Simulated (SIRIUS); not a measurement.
# BaSi2 (P-3m1) in SIRIUS: settings compared

The runs below take BaSi2 through single point, with OPBE, LDA, WC.

Everything below comes from runs of SIRIUS 7.12.0. Logs are shortened: lines on timing, memory, paths and dates and some standing lists are left out, and cuts for length are marked. The log counts tension as positive stress, the text compression.

### Step 1. The structure

It takes space group P-3m1 (No. 164, trigonal). Conventional cell: a = 4.062 Å, b = 4.062 Å, c = 5.409 Å, α = 90.00°, β = 90.00°, γ = 120.00°. Around Ba (site symmetry -3m) lie 6 Si at 3.33 Å. Si (site symmetry 3m) is surrounded by 3 Si at 2.45 Å.

The cell is a database's computed one.

### Step 2. Single point, OPBE

sirius.json reads:

```json
{
  "control": {
    "processing_unit": "cpu",
    "std_evp_solver_name": "lapack",
    "gen_evp_solver_name": "lapack",
    "verbosity": 2,
    "print_forces": true,
    "ortho_rf": true,
    "use_second_variation": true,
    "rmt_max": 3.0,
    "num_bands_to_print": 24,
    "save_wf": true
  },
  "parameters": {
    "electronic_structure_method": "full_potential_lapwlo",
    "xc_functionals": ["XC_GGA_X_OPTX", "XC_GGA_C_PBE"],
    "core_relativity": "dirac",
    "valence_relativity": "zora",
    "num_fv_states": 30,
    "smearing": "gaussian",
    "smearing_width": 0.0036749322,
    "pw_cutoff": 14,
    "gk_cutoff": 3.57,
    "lmax_apw": 10,
    "lmax_rho": 8,
    "lmax_pot": 8,
    "num_mag_dims": 0,
    "auto_rmt": 0,
    "ngridk": [8, 8, 5],
    "shiftk": [0, 0, 0],
    "num_dft_iter": 80,
    "energy_tol": 1e-07,
    "density_tol": 1e-05,
    "use_symmetry": true
  },
  "settings": {"tol_ne": 1e-10},
  "iterative_solver": {"type": "exact"},
  "mixer": {"type": "anderson", "beta": 0.5, "max_history": 8},
  "unit_cell": {
    "lattice_vectors": [[7.6761153398, 0.0, 0.0], [-3.83805767, 6.6477108867, 0.0], [0.0, 0.0, 10.2217329064]],
    "atom_types": ["Ba", "Si"],
    "atom_files": {"Ba": "Ba.json", "Si": "Si.json"},
    "atoms": {
      "Ba": [[0.0, 0.0, 0.0]],
      "Si": [[0.3333333333, 0.6666666667, 0.43576415], [0.6666666667, 0.3333333333, 0.56423585]]
    }
  }
}
```

Ba.json reads:

```json
{
  "name": "barium",
  "symbol": "Ba",
  "number": 56,
  "mass": 137.327,
  "rmin": 1e-06,
  "rmt": 2.52,
  "nrmt": 800,
  "rinf": 20.32,
  "core": "1s2s2p3s3p3d4s4p",
  "valence": [
    {"basis": [{"enu": 0.07, "dme": 0, "n": 0, "auto": 0}, {"enu": 0.07, "dme": 1, "n": 0, "auto": 0}]},
    {"l": 0, "n": 1, "basis": [{"enu": 0.17, "dme": 0, "n": 0, "auto": 0}]},
    {"l": 1, "n": 2, "basis": [{"enu": 0.17, "dme": 0, "n": 0, "auto": 0}]},
    {"l": 2, "n": 3, "basis": [{"enu": 0.17, "dme": 0, "n": 0, "auto": 0}]},
[... 40 lines left out ...]
      "basis": [{"enu": -3.0051, "dme": 1, "n": 4, "auto": 1}, {"enu": 0.17, "dme": 0, "n": 0, "auto": 0}]
    },
    {"l": 2, "basis": [{"enu": 0.17, "dme": 0, "n": 0, "auto": 0}, {"enu": 3.4454, "dme": 0, "n": 0, "auto": 0}]},
    {
      "l": 2,
      "basis": [{"enu": 3.4454, "dme": 0, "n": 0, "auto": 0}, {"enu": 9.1773, "dme": 0, "n": 0, "auto": 0}]
    },
    {"l": 3, "basis": [{"enu": 0.17, "dme": 0, "n": 0, "auto": 0}, {"enu": 0.17, "dme": 1, "n": 0, "auto": 0}]},
    {"l": 3, "basis": [{"enu": 0.17, "dme": 1, "n": 0, "auto": 0}, {"enu": 0.17, "dme": 2, "n": 0, "auto": 0}]},
    {"l": 3, "basis": [{"enu": 0.17, "dme": 0, "n": 0, "auto": 0}, {"enu": 2.91, "dme": 0, "n": 0, "auto": 0}]},
    {"l": 3, "basis": [{"enu": 2.91, "dme": 0, "n": 0, "auto": 0}, {"enu": 7.4766, "dme": 0, "n": 0, "auto": 0}]},
    {"l": 4, "basis": [{"enu": 0.17, "dme": 0, "n": 0, "auto": 0}, {"enu": 0.17, "dme": 1, "n": 0, "auto": 0}]},
    {"l": 4, "basis": [{"enu": 0.17, "dme": 0, "n": 0, "auto": 0}, {"enu": 3.1934, "dme": 0, "n": 0, "auto": 0}]},
    {"l": 5, "basis": [{"enu": 0.17, "dme": 0, "n": 0, "auto": 0}, {"enu": 0.17, "dme": 1, "n": 0, "auto": 0}]},
    {"l": 5, "basis": [{"enu": 0.17, "dme": 0, "n": 0, "auto": 0}, {"enu": 3.4769, "dme": 0, "n": 0, "auto": 0}]}
  ],
  "free_atom": [... radial grid and density of the free atom, the start of the SCF ...]
}
```

Si.json reads:

```json
{
  "name": "silicon",
  "symbol": "Si",
  "number": 14,
  "mass": 28.0855,
  "rmin": 1e-06,
  "rmt": 2.27,
  "nrmt": 800,
  "rinf": 17.42,
  "core": "1s",
  "valence": [
    {"basis": [{"enu": 0.07, "dme": 0, "n": 0, "auto": 0}, {"enu": 0.07, "dme": 1, "n": 0, "auto": 0}]},
    {"l": 0, "n": 1, "basis": [{"enu": 0.0968, "dme": 0, "n": 0, "auto": 0}]},
[... 21 lines left out ...]
      "basis": [{"enu": 0.0968, "dme": 0, "n": 0, "auto": 0}, {"enu": 3.2018, "dme": 0, "n": 0, "auto": 0}]
    },
    {
[... 15 lines left out ...]
      "basis": [{"enu": 3.7408, "dme": 0, "n": 0, "auto": 0}, {"enu": 9.9897, "dme": 0, "n": 0, "auto": 0}]
    },
    {"l": 2, "basis": [{"enu": 0.17, "dme": 0, "n": 0, "auto": 0}, {"enu": 0.17, "dme": 1, "n": 0, "auto": 0}]},
    {"l": 2, "basis": [{"enu": 0.17, "dme": 1, "n": 0, "auto": 0}, {"enu": 0.17, "dme": 2, "n": 0, "auto": 0}]},
    {"l": 2, "basis": [{"enu": 0.17, "dme": 0, "n": 0, "auto": 0}, {"enu": 3.1974, "dme": 0, "n": 0, "auto": 0}]},
    {
      "l": 2,
      "basis": [{"enu": 3.1974, "dme": 0, "n": 0, "auto": 0}, {"enu": 8.2431, "dme": 0, "n": 0, "auto": 0}]
    },
    {"l": 3, "basis": [{"enu": 0.17, "dme": 0, "n": 0, "auto": 0}, {"enu": 0.17, "dme": 1, "n": 0, "auto": 0}]},
    {"l": 3, "basis": [{"enu": 0.17, "dme": 1, "n": 0, "auto": 0}, {"enu": 0.17, "dme": 2, "n": 0, "auto": 0}]},
    {"l": 3, "basis": [{"enu": 0.17, "dme": 0, "n": 0, "auto": 0}, {"enu": 3.5467, "dme": 0, "n": 0, "auto": 0}]},
    {"l": 4, "basis": [{"enu": 0.17, "dme": 0, "n": 0, "auto": 0}, {"enu": 0.17, "dme": 1, "n": 0, "auto": 0}]},
    {"l": 4, "basis": [{"enu": 0.17, "dme": 0, "n": 0, "auto": 0}, {"enu": 3.8961, "dme": 0, "n": 0, "auto": 0}]},
    {"l": 5, "basis": [{"enu": 0.17, "dme": 0, "n": 0, "auto": 0}, {"enu": 0.17, "dme": 1, "n": 0, "auto": 0}]},
    {"l": 5, "basis": [{"enu": 0.17, "dme": 0, "n": 0, "auto": 0}, {"enu": 4.2454, "dme": 0, "n": 0, "auto": 0}]}
  ],
  "free_atom": [... radial grid and density of the free atom, the start of the SCF ...]
}
```

sirius_start.json reads:

```json
{
  "control": {
    "processing_unit": "cpu",
    "std_evp_solver_name": "lapack",
    "gen_evp_solver_name": "lapack",
    "verbosity": 1,
    "print_forces": false,
    "ortho_rf": true,
    "use_second_variation": true,
    "rmt_max": 3.0,
    "num_bands_to_print": 24,
    "save_wf": false
  },
  "parameters": {
    "electronic_structure_method": "full_potential_lapwlo",
    "xc_functionals": ["XC_LDA_X", "XC_LDA_C_PW"],
    "core_relativity": "dirac",
    "valence_relativity": "zora",
    "num_fv_states": 30,
    "smearing": "fermi_dirac",
    "smearing_width": 0.0055123983,
    "pw_cutoff": 14,
    "gk_cutoff": 2.86,
    "lmax_apw": 10,
    "lmax_rho": 8,
    "lmax_pot": 8,
    "num_mag_dims": 0,
    "auto_rmt": 0,
    "ngridk": [3, 3, 2],
    "shiftk": [0, 0, 0],
    "num_dft_iter": 30,
    "energy_tol": 0.01,
    "density_tol": 0.05,
    "use_symmetry": true
  },
  "settings": {"tol_ne": 1e-10},
  "iterative_solver": {"type": "exact"},
  "mixer": {"type": "anderson", "beta": 0.5, "max_history": 8},
  "unit_cell": {
    "lattice_vectors": [[7.6761153398, 0.0, 0.0], [-3.83805767, 6.6477108867, 0.0], [0.0, 0.0, 10.2217329064]],
    "atom_types": ["Ba", "Si"],
    "atom_files": {"Ba": "Ba.json", "Si": "Si.json"},
    "atoms": {
      "Ba": [[0.0, 0.0, 0.0]],
      "Si": [[0.3333333333, 0.6666666667, 0.43576415], [0.6666666667, 0.3333333333, 0.56423585]]
    }
  }
}
```

Potentials or basis: all-electron FP-LAPW (ZORA valence), apw+lo rich.

The run is started by

```sh
> OMP_NUM_THREADS=1 sirius.scf --input=sirius_start.json --output=start.json
> OMP_NUM_THREADS=1 sirius.scf --input=sirius.json --output=output.json --task=1
```

Output:

```text
[info] SIRIUS version : 7.12.0
[info] number of MPI ranks           : 1
[info] MPI grid                      : 1 1
[info] maximum number of OMP threads : 1
[fft] FFT context for density and potential
[fft] =====================================
[fft]   plane wave cutoff                     : 14
[fft]   grid size                             : 40 40 48   total : 76800
[fft]   grid limits                           : -19 20   -19 20   -23 24
[fft]   number of G-vectors within the cutoff : 24201
[fft]   number of G-shells                    : 1267
[fft] FFT context for coarse grid
[fft] =====================================
[fft]   plane wave cutoff                     : 7.14
[fft]   grid size                             : 20 20 27   total : 10800
[fft]   grid limits                           : -9 10   -9 10   -13 13
[fft]   number of G-vectors within the cutoff : 3197
[fft]   number of G-shells                    : 205
[unit cell] lattice vectors
[unit cell]   a1 :       7.6761153398      0.0000000000      0.0000000000
[unit cell]   a2 :      -3.8380576700      6.6477108867      0.0000000000
[unit cell]   a3 :       0.0000000000      0.0000000000     10.2217329064
[unit cell] reciprocal lattice vectors
[unit cell]   b1 :       0.8185371153      0.4725826239     -0.0000000000
[unit cell]   b2 :       0.0000000000      0.9451652477      0.0000000000
[unit cell]   b3 :       0.0000000000     -0.0000000000      0.6146888561
[unit cell] unit cell volume :       521.60067391 [a.u.^3]
[unit cell] 1/sqrt(omega)    :         0.04378556
[unit cell] MT volume        :       165.02649655 (31.64%)
[unit cell] IT volume        :       356.57417736 (68.36%)
[unit cell] number of atom types : 2
[unit cell] type id : 0 symbol : Ba mt_radius :   2.520000 num_atoms : 1
[unit cell] type id : 1 symbol : Si mt_radius :   2.270000 num_atoms : 2
[unit cell] total number of atoms : 3
[unit cell] number of symmetry classes : 2
[unit cell] atom id  type id  class id             position                      vector_field
[unit cell] ------------------------------------------------------------------------------------------
[unit cell]      0        0        0      0.00000   0.00000   0.00000      0.00000   0.00000   0.00000
[unit cell]      1        1        1      0.33333   0.66667   0.43576      0.00000   0.00000   0.00000
[unit cell]      2        1        1      0.66667   0.33333   0.56424      0.00000   0.00000   0.00000
[unit cell] atom id         position (Cartesian, a.u.)
[unit cell] ---------------------------------------------
[... 405 lines left out ...]
[diagonalize] ik:   39   -4.738095   -4.738079   -3.108904   -3.108718   -3.108652   -3.108436   -3.108062   -3.108061   -2.840787   -2.840747   -2.840747   -2.840403   -2.840402   -0.765783   -0.240612   -0.231471   -0.230936   -0.064316   -0.033150    0.093696    0.186542    0.194514    0.320685    0.352014
[generate_core_charge_density] atom class : 0
[generate_core_charge_density]   n,l,k : 1 0 1  energy :       -1367.59958854
[generate_core_charge_density]   n,l,k : 2 0 1  energy :        -215.87394970
[generate_core_charge_density]   n,l,k : 2 1 1  energy :        -203.33205375
[generate_core_charge_density]   n,l,k : 2 1 2  energy :        -189.30708876
[generate_core_charge_density]   n,l,k : 3 0 1  energy :         -45.23983294
[generate_core_charge_density]   n,l,k : 3 1 1  energy :         -39.97874181
[generate_core_charge_density]   n,l,k : 3 1 2  energy :         -37.26324834
[generate_core_charge_density]   n,l,k : 3 2 2  energy :         -28.04907632
[generate_core_charge_density]   n,l,k : 3 2 3  energy :         -27.46914276
[generate_core_charge_density]   n,l,k : 4 0 1  energy :          -8.50697714
[generate_core_charge_density]   n,l,k : 4 1 1  energy :          -6.59189141
[... 29 lines left out ...]
[find] valence_eval_sum               :     -86.35347908
[find] core_eval_sum                  :   -5241.91389345
[find] kinetic energy                 :    9272.66747133
[find] enuc                           :  -10611.83693435
[find] <rho|V^{XC}>                   :    -320.85031635
[find] <rho|E^{XC}>                   :    -243.72590322
[find] <mag|B^{XC}>                   :       0.00000000
[find] <rho|V^{H}>                    :  -14280.08453165
[find] smearing (-TS)                 :      -0.00009914
[find] SCF correction                 :       0.00008409
[find] Total energy                   :   -8722.93754798 (Ha),  -17445.87509595 (Ry)
[find] Free energy (E-TS)             :   -8722.93764711 (Ha),  -17445.87529423 (Ry)
[find] band gap (eV)                  :       0.00000000
[find] Efermi                         :       0.25575869
[find] iteration : 8, RMS (target) : 2.9336e-06 (1.0000e-05) , energy difference (target) : 6.5551e-08 (1.0000e-07)
[find] converged after 9 SCF iterations!
Warning in function "check_num_electrons" at src/density/density.cpp:1179
wrong number of electrons
  obtained value : 84
  target value : 84
  difference : 2.09283e-05
  total core leakage : 3.69995e-05
    atom class : 0, core leakage : 3.69995e-05
    atom class : 1, core leakage : 0
[find] Charges and magnetic moments
[find] --------------------------------------------------------------------------------
[find] atom      charge    core leakage
[find] --------------------------------------------------------------------------------
[find]    0   53.164647    3.699951e-05
[find]    1   12.316978    0.000000e+00
[find]    2   12.316978    0.000000e+00
[find] total core leakage    : 3.69995100e-05
[find] interstitial charge   : 6.201376
[find] total charge          : 83.999979
[find] Energy
[find] --------------------------------------------------------------------------------
[find] valence_eval_sum               :     -86.35347908
[find] core_eval_sum                  :   -5241.91389345
[find] kinetic energy                 :    9272.66747133
[find] enuc                           :  -10611.83693435
[find] <rho|V^{XC}>                   :    -320.85031635
[find] <rho|E^{XC}>                   :    -243.72590322
[find] <mag|B^{XC}>                   :       0.00000000
[find] <rho|V^{H}>                    :  -14280.08453165
[find] smearing (-TS)                 :      -0.00009914
[find] SCF correction                 :       0.00008409
[find] Total energy                   :   -8722.93754798 (Ha),  -17445.87509595 (Ry)
[find] Free energy (E-TS)             :   -8722.93764711 (Ha),  -17445.87529423 (Ry)
[find] band gap (eV)                  :       0.00000000
[find] Efermi                         :       0.25575869
[ground_state]
[ground_state] ==== total Forces in Ha/bohr =====
[ground_state] atom:    0, force:       0.0000000      0.0000000      0.0000000
[ground_state] atom:    1, force:      -0.0000000     -0.0000000      0.0018176
[ground_state] atom:    2, force:       0.0000000      0.0000000     -0.0018176
[ground_state] ==== contribution from density =====
[ground_state] atom:    0, force:       0.0000000      0.0000000      0.0000000
[ground_state] atom:    1, force:      -0.0000000      0.0000000      0.0611353
[ground_state] atom:    2, force:       0.0000000     -0.0000000     -0.0611353
[ground_state] ==== contribution from Hartree potential =====
[ground_state] atom:    0, force:       0.0000000      0.0000000      0.0000000
[ground_state] atom:    1, force:      -0.0000000     -0.0000000     -0.0987075
[ground_state] atom:    2, force:       0.0000000      0.0000000      0.0987075
[ground_state] ==== contribution from IBS =====
[ground_state] atom:    0, force:       0.0000000      0.0000000      0.0000000
[ground_state] atom:    1, force:      -0.0000000     -0.0000000      0.0393898
[ground_state] atom:    2, force:       0.0000000      0.0000000     -0.0393898
```

Run time: 3.9 min. Hardware: 1 thread of Arm Neoverse V1, shared host; peak memory 0.61 GiB.

The run converged, but some of its settings lie outside the range that counts as converged (typed here: pw_cutoff = 14), so its numbers aren't taken as properties of the crystal.

What came out:

```yaml
Free_energy: -237363.2255 eV
Largest_force: 0.093 eV/Å
Band_gap_on_the_k_mesh: none (metal or under the smearing width)
All_electrons_inside_the_program's_atomic_spheres: Ba 53.16; Si 12.32 (radii Ba 2.52, Si 2.27 bohr)
```

[end of part 1 of 2]
